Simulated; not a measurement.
## NaMoO2 under changes of volume

One of the cells (11.815 Å³/atom); the others are scaled copies at fixed shape and fractional positions:

```
CELL_PARAMETERS angstrom
1.61678 0.93345 5.21932
-1.61678 0.93345 5.21932
0.00000 -1.86689 5.21932
ATOMIC_POSITIONS crystal
Mo 0.00000 0.00000 0.00000
Na 0.50000 0.50000 0.50000
O 0.73490 0.73490 0.73490
O 0.26510 0.26510 0.26510
```

The cell comes from a database or a generator and needn't be the stable form of this composition.

| Property | Result |
| --- | --- |
| Program | unnamed code |
| Functional | PBE |
| Potentials or basis | built-in PAW |
| Cutoff | 420 eV (not typed: the program's choice for these potentials) |
| k mesh | 10 × 10 × 10 |
| Occupations | fermi-dirac, width 0.05 eV |
| Spin | no spin polarisation |

| volume (Å³/atom) | energy over the lowest point (meV/atom) | pressure (GPa) | largest force (eV/Å) |
| --- | --- | --- | --- |
| 11.106 | 2.47 | 3.7 | 1.490 |
| 11.343 | 0.00 | -0.1 | 1.230 |
| 11.579 | ? | ? | ? |
| 11.815 | 10.24 | -6.4 | 0.769 |
| 12.052 | 21.86 | -9.1 | 0.565 |
| 12.288 | 37.19 | -11.5 | 0.376 |
| 12.524 | 55.84 | -13.6 | 0.201 |

What does the run at 11.579 Å³/atom give?

Energy over the lowest point 2.79 meV/atom; pressure -3.5 GPa; largest force 0.991 eV/Å.

Worked out: A Birch-Murnaghan fit of order 3 (a polynomial in V^(-2/3)) to the other rows has its minimum at 11.33 Å³/atom with B0 = V·E''(V) = 171 GPa and B' = 4.4 at fixed shape and positions, which overstates the stiffness. It gives 2.79 meV/atom at 11.579 Å³/atom, against the run's 2.79, and -dE/dV = -3.5 GPa, against -3.5.

Energies are extrapolated to zero smearing.

Caveats: an odd number of electrons without spin polarisation forces a metal; a magnetic or distorted state may lie lower.

Time and hardware: 7 timed runs behind this (PBE single point; inputs of 4 atoms) needed 3.2 to 4.7 s of wall time each (median 4.5 s), on 2 threads of Intel Xeon at 2.7 GHz. Launch command: `dft run input.yaml --threads 2 --pin off --max-ram 5120MiB --backend cpu --events-out ev --progress --plain --runs-dir out`. The hosts were shared, so the times are rough. The program was a development build.
